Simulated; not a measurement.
# GeI2 (P-3m1): reference runs

Reference runs on GeI2: the cell as given and a disturbed copy.

Program: an electronic-structure code. These are calculated values, not measurements. Logs are shortened: lines on timing, memory, paths and dates and some standing lists are left out, and cuts for length are marked.

## 1. Starting point

The structure is trigonal, space group P-3m1 (No. 164). Conventional cell: a = 4.130 Å, b = 4.130 Å, c = 6.790 Å, α = 90.00°, β = 90.00°, γ = 120.00°. Around I (site symmetry 3m) lie 3 Ge at 2.93 Å. Ge (site symmetry -3m) has 6 I at 2.93 Å as nearest neighbours.

## 2. Single point, PBE

input.yaml

```yaml
crystal:
  lattice:
    - [4.13, 0.0, 0.0]
    - [-2.065, 3.5766849176, 0.0]
    - [0.0, 0.0, 6.79]
  atoms:
    - { symbol: I, position: [0.6666666667, 0.3333333333, 0.75] }
    - { symbol: I, position: [0.3333333333, 0.6666666667, 0.25] }
    - { symbol: Ge, position: [0.0, 0.0, 0.0] }
hamiltonian:
  xc: pbe
  pseudopotentials: { kind: paw }
kpoints:
  mp_grid: { grid: [8, 8, 4] }
scf:
  occupations: { method: fermi_dirac, width: 0.05 }
output:
  forces: true
  stress: true
  eigenvalues: true
```

Potentials or basis: built-in PAW.

Started as:

```bash
$ dft run input.yaml --threads 2 --pin off --max-ram 5120MiB --backend cpu --events-out ev --progress --plain --runs-dir out
```

The program printed:

```text
Warning: RAYON_NUM_THREADS=2 ignored (pool sized by the plan → 2); use --threads N
Engine: dft, aarch64-unknown-linux-gnu
Pseudopotentials: kind: paw
Pseudopotential: I, paw, valence charge 17, recommended cutoff 420 eV (normal), I.paw
Pseudopotential: Ge, paw, valence charge 14, recommended cutoff 420 eV (normal), Ge.paw
Functional definition: PBE
  parameter kappa = 0.804
  parameter beta = 0.06672455060314922
  exchange = pbe_x(kappa = kappa, mu = beta*pi^2/3)
  correlation = pbe_c(beta = beta)
Crystal: 3 atoms, lattice volume = 100.300 Å³
Basis set: ecut = 420 eV, 1967 PW (Γ), exchange–correlation on 60×60×96 points (8 copies of the dense FFT grid, shifted against one another)
Bands: 29, of which v1, the nominal top of the filled ones, is band 24 counted from 1 (23 counted from 0)
Symmetry: 12 space group operations
Space group: P-3m1 (ITA 164), of the structure as read, at distance tolerance 4.6e-5 Å
k-points: 35 of 256
Non-local potential: I, projectors of the file, l = 0: 2, l = 1: 2, l = 2: 2, l = 3: 2
Non-local potential: Ge, projectors of the file, l = 0: 2, l = 1: 2, l = 2: 3, l = 3: 1
PAW form: soft (Blöchl's): semilocal exchange-correlation on the pseudo side does not see the compensation charge
PAW one-centre angular grid: I, 590 points (default); XC on 64 Gauss nodes
PAW one-centre angular grid: Ge, 590 points (default); XC on 64 Gauss nodes
Initial density: superposition of atomic densities (neutral atoms: chi_scale 0, normalization atom), corrected by the library's trained network
Initial wavefunctions: pseudopotential atomic-orbital guess
Functional: x = pbe(κ = 0.804, μ = 0.2195149727645171), c = pbe(β = 0.06672455060314922)
SCF iter   1: F=—  HF=-19321.687025 eV  |F-HF|=—  |Δ(HF+E_count)|=         —  Δρ=9.12e-4  dr2=6.11e-4  ethr=1.77e-3  ⟨swp⟩=7.1  Hψ=4685  notcnv=0
preconditioner: auto → Resta (q_TF=auto, 2.413 Å⁻¹)  ε∞=3.7  [insulator: Δε(μ)=1.892 eV  Ē_g=9.612 eV  σ=0.050 eV  W_gap=1.00  n_scr=22 (ndim 8)  ℏωp=15.7 eV  f_vac=0.078  D(μ)=0.00/eV (n_scr^D=0)  ε∞_Penn≈3.7]
SCF iter   2: F=—  HF=-19321.685952 eV  |F-HF|=—  |Δ(HF+E_count)|=   1.07e-3  Δρ=5.02e-4  dr2=1.93e-4  ethr=1.27e-6  ⟨swp⟩=2.8  Hψ=2209  notcnv=0  defer=2
SCF iter   3: F=—  HF=-19321.686050 eV  |F-HF|=—  |Δ(HF+E_count)|=   9.80e-5  Δρ=2.74e-4  dr2=4.79e-5  ethr=4.01e-7  ⟨swp⟩=2.0  Hψ=1476  notcnv=0  defer=2
SCF iter   4: F=—  HF=-19321.686164 eV  |F-HF|=—  |Δ(HF+E_count)|=   1.14e-4  Δρ=7.84e-5  dr2=1.16e-5  ethr=9.99e-8  ⟨swp⟩=2.0  Hψ=1826  notcnv=0  defer=2
SCF iter   5: F=—  HF=-19321.686162 eV  |F-HF|=—  |Δ(HF+E_count)|=   2.21e-6  Δρ=4.36e-5  dr2=2.20e-6  ethr=2.41e-8  ⟨swp⟩=3.0  Hψ=1826  notcnv=0  defer=2
SCF iter   6: F=-19321.686161 eV  HF=-19321.686161 eV  |F-HF|=2.44e-8  |Δ(HF+E_count)|=   8.43e-7  Δρ=9.25e-6  dr2=8.42e-8  ethr=2.08e-10  ⟨swp⟩=8.2  Hψ=5382  notcnv=0
SCF 1 converged in 6 iterations: F = -19321.686161 eV  dr2 = 8.42e-8
SCF converged after 6 iterations
Free energy (F): -19321.686161 eV
Harris-Foulkes:  -19321.686161 eV  (|F-HF|=2.44e-8)
Internal energy: -19321.686161 eV  (E = F + TS)
E sigma→0 (E₀):  -19321.686161 eV
Fermi energy:    7.686295 eV
--- Per-component energies (eV) ---
  E_band       = -906.129742
  E_kinetic    = 487.960561
  E_local      = -6636.876684  (includes V_loc(G=0)·N_el)
  E_nonlocal   = 230.364710
  E_hartree    = 3232.878053
  E_xc         = -332.038069
  E_vxc        = -321.899293  (∫ρ·V_xc dr)
  E_paw        = -11644.434938  (= ΣΔE_a)
  E_vpaw       = -1131.417969  (= ΣTr[D̂ρ^β])
  E_aug_tail   = 0.000316  (compensation charges beyond the density's cutoff)
  E_ewald      = -4659.540111
  E_smearing   = -0.000000  (= −TS)
  E_closure    = 0.000000  (closes the sum)
  Σ components = -19321.686161   (vs F -19321.686161, Δ=0.00e0)
--- Forces (eV/Å), atoms counted from 1 ---
  atom   1  I     -0.00000000     0.00000000    -0.46373183
  atom   2  I      0.00000000    -0.00000000     0.46373183
  atom   3  Ge    -0.00000000    -0.00000000     0.00000000
  max |Σ_I F_I| component: 2.31e-18 eV/Å
--- Stress (GPa, compression-positive) ---
        4.092312       0.000000      -0.000000
        0.000000       4.092312      -0.000000
       -0.000000       0.000000       3.960363
  P = ⅓ Tr σ = 4.0483 GPa (40.483 kbar)
--- Band table (eV; the first three rows and the last of 35) ---
  k-point 0: bands = ["-37.9393", "-37.9393", "-37.9391", "-37.9388", "-37.9387", "-37.9387", "-37.9366", "-37.9366", "-37.9365", "-37.9365", "-17.6169", "-17.6169", "-17.6134", "-17.6104", "-17.6104", "-6.7567", "-5.6678", "-0.4259", "5.2797", "5.2797", "5.4313", "5.4313", "5.4606", "5.4715", "8.7895", "9.3363", "9.3363", "13.1032", "13.8668"]
  k-point 1: bands = ["-37.9392", "-37.9392", "-37.9390", "-37.9388", "-37.9388", "-37.9388", "-37.9366", "-37.9366", "-37.9365", "-37.9365", "-17.6169", "-17.6169", "-17.6133", "-17.6104", "-17.6104", "-6.6889", "-5.7842", "-0.2232", "4.4738", "5.2255", "5.2255", "5.5076", "5.5076", "6.3037", "8.6795", "9.2464", "9.2464", "13.2835", "13.7090"]
  k-point 2: bands = ["-37.9390", "-37.9390", "-37.9389", "-37.9389", "-37.9389", "-37.9389", "-37.9367", "-37.9367", "-37.9365", "-37.9365", "-17.6169", "-17.6169", "-17.6133", "-17.6104", "-17.6104", "-6.6015", "-5.9183", "0.0003", "3.9734", "5.1918", "5.1918", "5.5639", "5.5639", "6.6371", "8.5680", "9.1596", "9.1596", "13.0072", "13.7559"]
  k-point 34: bands = ["-37.9393", "-37.9393", "-37.9392", "-37.9391", "-37.9383", "-37.9382", "-37.9362", "-37.9362", "-37.9360", "-37.9359", "-17.6197", "-17.6180", "-17.6113", "-17.6097", "-17.6086", "-5.4832", "-5.4324", "-1.2956", "2.3392", "2.6434", "3.1195", "5.1988", "5.2817", "6.4411", "9.6480", "9.7945", "10.3912", "13.1531", "13.6212"]
```

Run time: 2.7 s. Hardware: 2 threads of Arm Neoverse V1, shared host; peak memory 0.4 GiB.

What came out:

| Property | Result |
| --- | --- |
| Free energy | -19321.6862 eV |
| Pressure | 4.0 GPa |
| Largest force | 0.464 eV/Å |
| Band gap on the k mesh | 1.89 eV, indirect (least direct gap 1.93 eV) |

Forces in eV/Å, atoms in the order of the input:
```
I    0.000  0.000 -0.464
I    0.000  0.000  0.464
Ge   0.000  0.000  0.000
```

Stress tensor (GPa, compression positive):
```
4.09 0.00 0.00
0.00 4.09 0.00
0.00 0.00 3.96
```

Caveat: spin-orbit coupling is left out, which moves the levels of the heavy elements; the cell's inner coordinates are idealised or old, which leaves forces on the atoms; this functional lacks dispersion, which binds the layers, so the pressure and a relaxed spacing across them are unreliable. A k mesh can miss the band edges.

## 3. Single point, PBE (atoms moved at random, drawn with an rms of 0.05 Å)

input.yaml

```yaml
crystal:
  lattice:
    - [4.13, 0.0, 0.0]
    - [-2.065, 3.5766849176, 0.0]
    - [0.0, 0.0, 6.79]
  atoms:
    - { symbol: I, position: [0.678119, 0.341379, 0.744186] }
    - { symbol: I, position: [0.332082, 0.668974, 0.251664] }
    - { symbol: Ge, position: [-0.006706, -0.00733, 0.006315] }
hamiltonian:
  xc: pbe
  pseudopotentials: { kind: paw }
kpoints:
  mp_grid: { grid: [8, 8, 4] }
scf:
  occupations: { method: fermi_dirac, width: 0.05 }
output:
  forces: true
  stress: true
  eigenvalues: true
```

Potentials or basis: built-in PAW.

Started as:

```bash
$ dft run input.yaml --threads 2 --pin off --max-ram 5120MiB --backend cpu --events-out ev --progress --plain --runs-dir out
```

It took 15 s on 2 threads of Arm Neoverse V1, shared host; peak memory 0.53 GiB.

It converged, with:

```
Free energy            : -19321.6902 eV
Pressure               : 3.7 GPa
Largest force          : 0.539 eV/Å
Band gap on the k mesh : 1.91 eV, indirect (least direct gap 1.93 eV)
```

Forces in eV/Å, atoms in the order of the input:
```
I   -0.086 -0.069 -0.125
I    0.056 -0.011  0.536
Ge   0.030  0.081 -0.410
```

Stress tensor (GPa, compression positive):
```
 3.72 -0.18  0.36
-0.18  3.85  0.15
 0.36  0.15  3.42
```

Levels at points of the mesh, in eV from the valence-band top:
```csv
k point,band 20,band 21,band 22,band 23,band 24,band 25,band 26,band 27,band 28,band 29
"(0.00, 0.00, 0.00)",-1.44,-1.26,-1.24,-1.15,-1.02,2.15,2.61,2.69,6.44,7.13
"(0.00, 0.00, -0.50)",-1.56,-1.50,-1.05,-0.95,-0.02,1.91,2.43,2.50,6.24,7.08
"(0.00, -0.50, 0.00)",-3.38,-2.86,-2.26,-1.21,-0.75,2.41,3.20,4.47,4.53,8.12
"(0.00, -0.50, -0.50)",-2.72,-2.62,-1.88,-1.53,-1.24,2.88,3.11,3.73,4.94,7.25
"(-0.50, 0.00, 0.00)",-3.33,-2.86,-2.34,-1.23,-0.75,2.43,3.21,4.43,4.52,8.13
"(-0.50, 0.00, -0.50)",-2.70,-2.60,-1.83,-1.56,-1.31,2.84,3.10,3.72,4.93,7.30
"(-0.50, -0.50, 0.00)",-3.38,-2.85,-2.26,-1.21,-0.75,2.43,3.20,4.46,4.55,8.12
"(-0.50, -0.50, -0.50)",-2.70,-2.63,-1.88,-1.54,-1.24,2.90,3.14,3.71,4.94,7.24
```

Caveat: spin-orbit coupling is left out, which moves the levels of the heavy elements; the cell's inner coordinates are idealised or old, which leaves forces on the atoms.
